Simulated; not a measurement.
**Energy ranking of BaAs2Pd2 structures**

The calculation used an electronic-structure code, DFT PBE, scalar-relativistic, plane waves, PAW. All cells share a 420 eV cutoff and Γ-centred k meshes spaced at most 0.3 Å⁻¹ (0.19 for metals, 2π included).

All energies are static (0 K, no zero-point motion). The comparison covers the computed candidates alone. For metals, differences of a few meV/atom aren't resolved. No run is spin-polarised.

| # | started from | space group | atoms | V (Å³/atom) | ΔE (meV/atom) | gap on mesh (eV) |
| --- | --- | --- | --- | --- | --- | --- |
| 1 | database cell | I4/mmm (No. 139) | 10 | 21.5 | 0 | 0.00 |
| 2 | database cell | P4/mmm (No. 123) | 5 | 22.5 | 16 | 0.00 |
| 3 | database cell | I4/mmm (No. 139) | 5 | 21.7 | 23 | 0.00 |

The lowest structure: Space group I4/mmm (No. 139), tetragonal, a = 4.535 Å, c = 20.949 Å. Around Ba lie 8 As at 3.42–3.49 Å, 8 Pd at 3.44–3.52 Å and 1 Pd at 3.85 Å (next Ba at 4.54 Å); As on Wyckoff site d (2 atoms of the primitive cell) is coordinated by 4 Pd at 2.57 Å; around As on Wyckoff site e (2 atoms of the primitive cell) lie 5 Pd at 2.64–2.66 Å, 1 As at 2.79 Å and 4 Ba at 3.42 Å; Pd on Wyckoff site c (2 atoms of the primitive cell) has 4 As at 2.66 Å, 4 Pd at 3.21 Å and 4 Ba at 3.44 Å; Pd on Wyckoff site e (2 atoms of the primitive cell) has 5 As at 2.57–2.64 Å. Its energy against the elements is -0.78 eV/atom. Energies over the elements count from the lowest elemental structures computed at the same level, with no empirical corrections.

Space group I4/mmm (No. 139). a = 4.535 Å, b = 4.535 Å, c = 20.949 Å, α = 90.00°, β = 90.00°, γ = 90.00°
| atom | site | symmetry | x | y | z |
| --- | --- | --- | --- | --- | --- |
| Ba | 4e | 4mm | 0.0000 | 0.0000 | 0.1235 |
| As | 4d | -4m2 | 0.5000 | 0.0000 | 0.2500 |
| As | 4e | 4mm | 0.0000 | 0.0000 | 0.4333 |
| Pd | 4c | mmm. | 0.0000 | 0.5000 | 0.0000 |
| Pd | 4e | 4mm | 0.5000 | 0.5000 | 0.1927 |

The second: Space group P4/mmm (No. 123), tetragonal, a = 4.412 Å, c = 5.783 Å. Ba has 8 As at 3.48 Å and 8 Pd at 3.64 Å; As has 4 Pd at 2.58 Å and 1 As at 2.68 Å (next As at 3.10 Å); Pd is coordinated by 4 As at 2.58 Å.

Time and hardware: 11 of the runs behind this took 3.1 s to 7.4 min of wall time each (median 53 s), on 1 to 2 threads of various Arm Neoverse and Intel Xeon processors (where recorded). Launch command of the longest: `dft run input.yaml --threads 1 --pin off --max-ram 2560MiB --backend cpu --events-out ev --progress --plain --runs-dir out`. Some hosts were shared, and the program was a development build.
